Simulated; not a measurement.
All numbers below come from an electronic-structure code, DFT PBE, scalar-relativistic, plane waves, PAW. Settings: cutoff 420 eV, Γ-centred meshes spaced at most about 0.3 Å⁻¹ (2π included), Gaussian smearing. No spin polarisation.

These are static total energies at zero pressure.

Two forms of Bi2Se3 were relaxed alike.

A.

```
CELL_PARAMETERS angstrom
4.18493 0.00000 0.00000
-2.09246 3.62425 0.00000
0.00000 0.00000 10.68594
ATOMIC_POSITIONS crystal
Bi 0.66667 0.33333 0.81748
Bi 0.33333 0.66667 0.18252
Se 0.66667 0.33333 0.32910
Se 0.33333 0.66667 0.67090
Se 0.00000 0.00000 0.00000
```

B.

```
CELL_PARAMETERS angstrom
3.75734 2.16930 6.59998
-3.75734 2.16930 6.59998
0.00000 -4.33860 6.59998
ATOMIC_POSITIONS crystal
Bi 0.84772 0.84772 0.84772
Bi 0.65228 0.65228 0.65228
Bi 0.15228 0.15228 0.15228
Bi 0.34772 0.34772 0.34772
Se 0.45581 0.75000 0.04419
Se 0.04419 0.45581 0.75000
Se 0.25000 0.95581 0.54419
Se 0.95581 0.54419 0.25000
Se 0.54419 0.25000 0.95581
Se 0.75000 0.04419 0.45581
```

Question: Which is lower in energy, and by how much?

Answer: A is lower, by 59 meV/atom. A has space group P-3m1 (No. 164), 32.4 Å³/atom and a gap of 0.78 eV on its mesh; B has the corundum type, space group R-3c (No. 167), 32.3 Å³/atom and a gap of 0.84 eV. Counting Se atoms around Bi (those within 1.25 times the shortest such distance or 1.15 times the sum of covalent radii), A and B both have Bi 6. Both come from invented guesses. The lowest form computed isn't among them: it has the tetradymite type, space group R-3m (No. 166), 31.8 Å³/atom, is reached from a cell as deposited in COD and lies 1 meV/atom below the best shown.

Weakly bound directions are ill-defined at this level, which has no dispersion term (P-3m1), and this can change margins and order among such cells. Spin–orbit coupling, which can matter for Bi, is left out. Kohn–Sham gaps at this level usually fall short of measured ones. The missing spin–orbit coupling can work the other way here. Cells relaxed within their symmetry can be saddle points. Some candidate types were left out of the draw beforehand, so a known form may be missing.
